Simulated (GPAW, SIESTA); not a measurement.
This is a calculation of CaC2 for SIESTA 5.4.2. Atoms were shifted at random by some hundredths of an Å from the given cell, which wasn't relaxed again for these runs. The cell comes from a database or a generator and needn't be the stable form of this composition.

File CaC2.fdf:

```
SystemName                      CaC2
SystemLabel                     CaC2
NumberOfSpecies                 2
NumberOfAtoms                   3
%block ChemicalSpeciesLabel
  1  20 Ca
  2   6 C
%endblock ChemicalSpeciesLabel

LatticeConstant                 1.0 Ang
%block LatticeVectors
    -1.9342985994     1.9342985994     3.2021112425
     1.9342985994    -1.9342985994     3.2021112425
     1.9342985994     1.9342985994    -3.2021112425
%endblock LatticeVectors
AtomicCoordinatesFormat         Fractional
%block AtomicCoordinatesAndAtomicSpecies
     0.0083370000     0.0167710000     0.0104380000  1  Ca
     0.4070900000     0.4071860000    -0.0024080000  2  C
     0.6045470000     0.6058120000     0.0013410000  2  C
%endblock AtomicCoordinatesAndAtomicSpecies

%block kgrid.MonkhorstPack
   10   0   0  0.0
    0  10   0  0.0
    0   0  10  0.0
%endblock kgrid.MonkhorstPack
XC.Functional                   GGA
XC.Authors                      PBEsol
PAO.BasisSize                   DZP
PAO.EnergyShift                 0.003 Ry
Mesh.Cutoff                     800 Ry
OccupationFunction              FD
ElectronicTemperature           0.05 eV
MaxSCFIterations                120
SCF.MustConverge                false
SCF.Mixer.Method                Pulay
SCF.Mixer.Weight                0.25
SCF.Mixer.History               8
SCF.DM.Tolerance                5.0e-05
SCF.H.Tolerance                 1.0e-03 eV
WriteForces                     true
Charge.Mulliken                 end
%block PAO.Basis
  Ca 5
  n=3 0 2
    3.547 0.000
  n=4 0 2
    9.500 0.000
  n=3 1 2
    4.089 0.000
  n=4 1 1
    9.500
  n=3 2 1
    7.000
%endblock PAO.Basis
```

Potentials or basis: PseudoDojo 0.4 standard (PBEsol files), converted to PSML, two zetas on semicore shells, DZP (energy shift 0.003 Ry; two zetas on semicore shells; d shell added on Ca).

Launch:

```sh
$ siesta CaC2.fdf > CaC2.out 2>&1
```

Q: Set up the same calculation for GPAW 26.7.0 (ASE script). Potentials or basis there: PAW data sets generated for this functional, cutoff 800 eV.

A: As run (cutoffs and basis follow the program's own potentials, and thresholds, step limits or extra output files can differ):

The input run.py:

```python
from ase import Atoms
from ase.dft.bandgap import bandgap
from ase.io import write
from ase.units import GPa
from ase.parallel import parprint
from gpaw import GPAW, PW, setup_paths

setup_paths.insert(0, '.')

atoms = Atoms(['Ca', 'C', 'C'],
              cell=[[-1.9342985994, 1.9342985994, 3.2021112425],
                    [1.9342985994, -1.9342985994, 3.2021112425],
                    [1.9342985994, 1.9342985994, -3.2021112425]],
              scaled_positions=[[0.008337, 0.016771, 0.010438],
                                [0.40709, 0.407186, -0.002408],
                                [0.604547, 0.605812, 0.001341]],
              pbc=True)

calc = GPAW(mode=PW(800),
            xc='PBEsol',
            kpts={'size': (10, 10, 10), 'gamma': True},
            occupations={'name': 'fermi-dirac', 'width': 0.05},
            nbands=19,
            convergence={'density': 1e-05, 'energy': 1e-05},
            maxiter=150,
            txt='gpaw.txt')
atoms.calc = calc
energy = atoms.get_potential_energy()
forces = atoms.get_forces()
stress = atoms.get_stress()
calc.write('gs.gpw')
write('result.traj', atoms)
parprint(f'Energy: {energy:.6f} eV')
parprint('Forces (eV/A):')
parprint(forces.round(4))
parprint('Stress (GPa):', (stress / GPa).round(3))
parprint('Fermi level:', round(calc.get_fermi_level(), 4), 'eV')
parprint(f'Gap: {bandgap(calc)[0]:.4f} eV, direct: {bandgap(calc, direct=True)[0]:.4f} eV')
```

Potentials or basis: PAW data sets generated in the run's folder for this functional, pw.

The run is started by

```sh
$ gpaw-setup -f PBEsol C Ca
$ OMP_NUM_THREADS=1 mpirun -n 4 gpaw python run.py
```

Both were run:

|  | SIESTA | GPAW |
| --- | --- | --- |
| Pressure | 2.1 GPa | -1.4 GPa |

The undisturbed cell isn't at this level's minimum, so the move can lower the energy.

The two runs disagree by more than potentials and bases usually give (in gap, levels, pressure or energy); the cause wasn't traced.

Pressure is positive in compression.

Wall time with 3 atoms in the input: PBEsol single point in GPAW, 1.7 min on 4 MPI ranks of Arm Neoverse V2. The hosts were shared with other jobs.
